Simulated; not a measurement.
# SiO2: checking dH/dP = V

All numbers below come from DFT LDA, scalar-relativistic, plane waves, PAW. Settings: 420 eV cutoff, 6×6×6 k-mesh, Gaussian smearing of 0.02 eV, no spin polarisation.

Reference structure (relaxed):

```xyz
9
Lattice="3.9621 2.2875 2.6065 -3.9621 2.2875 2.6065 0.0000 -4.5751 2.6065" Properties=species:S:1:pos:R:3 pbc="T T T"
Si    1.7066    0.0000    3.9097
Si   -0.8533    1.4779    3.9097
Si   -0.8533   -1.4779    3.9097
O    -1.5133    0.0000    3.9097
O     0.7566   -1.3105    3.9097
O     0.7566    1.3105    3.9097
O    -1.3213   -2.2865    2.6065
O     2.6408   -0.0010    2.6065
O    -1.3195    2.2875    2.6065
```

Cell and atoms were relaxed at each target pressure within the start's symmetry (R32), at zero temperature; other phases can be more stable under pressure. H = E + PV with P the target; E is the free energy at the smearing used, whose derivative the pressure is, per atom and counted from zero pressure.

```csv
P (GPa),V (Å³/atom),E − E0 (meV),H − H0 (meV)
0,15.749,0.0,0.0
2,15.177,3.5,193.0
5,14.377,20.7,469.4
10,13.217,74.1,899.0
20,11.500,230.5,1666.0
```

Task: Thermodynamics gives dH/dP = V along a relaxed path. Integrate V over P by the trapezoid rule and compare with the computed enthalpies.

Result: With 1 eV/Å³ = 160.22 GPa, each step adds the mean volume times ΔP / 160.22:
```
P (GPa)  ∫V dP (meV) H − H0 (meV) difference (meV)
      2        193.0         193.0               0.1
      5        469.7         469.4               0.3
     10        900.3         899.0               1.3
     20       1671.6        1666.0               5.6
```

V(P) curves upward, so the trapezoid rule runs high; integrating a smooth curve through the same points (P as a polynomial of degree 4 in ln V) puts that excess at about 4.5 meV at 20 GPa, against the 5.6 meV found.

Task: At 20 GPa, how much of the enthalpy change is stored energy and how much is the PV term?

Result: E rises by 231 meV/atom and PV is 20 × 11.500 / 160.22 = 1436 meV/atom, so PV makes 86 % of ΔH. So between rival structures at high pressure a small difference in volume can outweigh the difference in energy: 1 % of this volume is worth 14.4 meV/atom at this pressure.

Task: What bulk modulus do the lowest pressures give?

Result: From the pressures that the runs reached, -1.98 GPa (16.343 Å³) and 1.98 GPa (15.177 Å³), B = −ΔP/Δln V = 3.96 / 0.0740 = 53 GPa, a mean over that range.

Task: The gap is 5.492 eV at -1.98 GPa and 5.567 eV at 1.98 GPa. What pressure coefficient and volume deformation potential follow?

Result: dE_g/dP = 19.0 meV/GPa, and a_V = dE_g/d ln V = −B dE_g/dP = -1.02 eV. The band edges lie at other k points in the two runs, so this is a mean over different edges. Gaps are Kohn–Sham gaps over the whole zone.

This form isn't the usual stable structure of the compound.

Run times: 12 of the runs behind this (inputs of 9 atoms) needed 13 to 56 s of wall time each (median 33 s), on 2 threads of Intel Xeon Platinum 8488C (Sapphire Rapids) or virtual AMD Turin (Zen 5). Of these: LDA cell relaxation, 56 s. Launch command: `dft run input.yaml --threads 2 --pin off --max-ram 5120MiB --backend cpu --events-out ev --progress --plain --runs-dir out`. The hosts were shared, so the times are rough. The program was a development build.
